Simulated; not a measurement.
Wanted: the native input for a run.

```yaml
Task: elastic constants
Functional: PBEsol
Potentials_or_basis: all-electron LAPW, scalar-relativistic
Cutoff: 275 eV (chosen from the basis error)
Basis_error_allowed: 0.001 eV/atom
k_mesh: 6 × 6 × 6
Occupations: fermi-dirac, width 0.05 eV
Spin: no spin polarisation
```

HfPd:

```xyz
2
Lattice="3.3056 0.0000 0.0000 0.0000 3.3056 0.0000 0.0000 0.0000 3.3056" Properties=species:S:1:pos:R:3 pbc="T T T"
Hf    0.0000    0.0000    0.0000
Pd    1.6528    1.6528    1.6528
```

The cell comes from a database or a generator and needn't be the stable form of this composition.

The input as run:

input.yaml

```yaml
crystal:
  lattice:
    - [3.30558441, 0.0, 0.0]
    - [0.0, 3.30558441, 0.0]
    - [0.0, 0.0, 3.30558441]
  atoms:
    - { symbol: Hf, position: [0.0, 0.0, 0.0] }
    - { symbol: Pd, position: [0.5, 0.5, 0.5] }
kpoints:
  mp_grid: { grid: [6, 6, 6] }
scf:
  occupations: { method: fermi_dirac, width: 0.05 }
hamiltonian:
  xc: pbesol
  pseudopotentials: { kind: all_electron, lapw: { basis_error: 0.001 } }
output:
  forces: true
  stress: true
elastic:
  mode: relaxed_ion
  stencil: two_point
```

Potentials or basis: all-electron LAPW, scalar-relativistic.

Run with:

```console
$ dft run input.yaml --threads 1 --pin off --max-ram 3072MiB --backend cpu --events-out ev --progress --plain --runs-dir out
```

It gave:

The pressure is -2.9 GPa and the band gap on the k mesh is none (metal or under the smearing width). The elastic constants C11, C12, C44 are 39, 204, 38 GPa and the voigt bulk modulus is 149 GPa.

Caveat: the k mesh is thin for a metal, which can move the energy by tens of meV per atom; a metal's response needs a denser mesh; the elastic tensor has a negative eigenvalue, so either the cell is unstable as it stands or the mesh is too thin.

It took 60 s on 1 thread of Intel(R) Xeon(R) 6975P-C (Granite Rapids), on a shared host, peak memory 0.44 GiB.
